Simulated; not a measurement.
## CaCd₂P₂: levels and charges under dearer methods

A database entry relaxed whole under PBEsol at zero pressure (P-3m1, No. 164):

```
Ca Cd P
1.0
     4.24794    0.00000    0.00000
    -2.12397    3.67882    0.00000
     0.00000    0.00000    6.92445
Ca Cd P
1 2 2
Cartesian
  0.0000 0.0000 0.0000
  0.0000 2.4525 4.4182
  2.1240 1.2263 2.5063
  0.0000 2.4525 1.6517
  2.1240 1.2263 5.2728
```

Its volume is 21.64 Å³ an atom, -2.8 % against the entry's 22.28, a cell as deposited in COD (1977).

Single points on this cell with plane-wave PAW DFT (hybrids 420 eV; fermi-dirac occupations of width 0.020 eV; no moments): HSE06 on a 6×6×4 Γ-centred mesh; PBE0 on a 6×6×4 Γ-centred mesh. A PBEsol run on the same cell placed the band edges, to judge whether these meshes hold them.

**Question.** What does each level give for gap and charges?

**Answer.** The runs give:

```
level  gap (eV), or kind  pressure (GPa)  Bader charge of Ca (e)  Bader charge of Cd (e)  Bader charge of P (e)
HSE06               1.73             2.5                   +1.47                   +0.56                  -1.30
 PBE0               2.34             2.4                   +1.47                   +0.57                  -1.30
```

PBE0 keeps its exact exchange at long range, where HSE06 screens it, and its gap is wider by 0.61 eV on their common mesh.

Caveats: the relaxation kept the start's symmetry; HSE06 is read on its mesh and at the zone's corners, PBE0 on its mesh alone; hybrid pressures are good to a few tenths of a GPa; no spin-orbit coupling, which narrows gaps of heavier elements; pressure is positive in compression.

Time and hardware: 4 timed runs behind this (inputs of 5 atoms) took 15 s to 3.8 min of wall time each, on 2 threads of Intel Xeon Platinum 8488C (Sapphire Rapids). Launch command: `dft run input.yaml --threads 2 --pin off --max-ram 5632MiB --backend cpu --events-out ev --progress --plain --runs-dir out`. The hosts were shared with other jobs. The program was a development build.
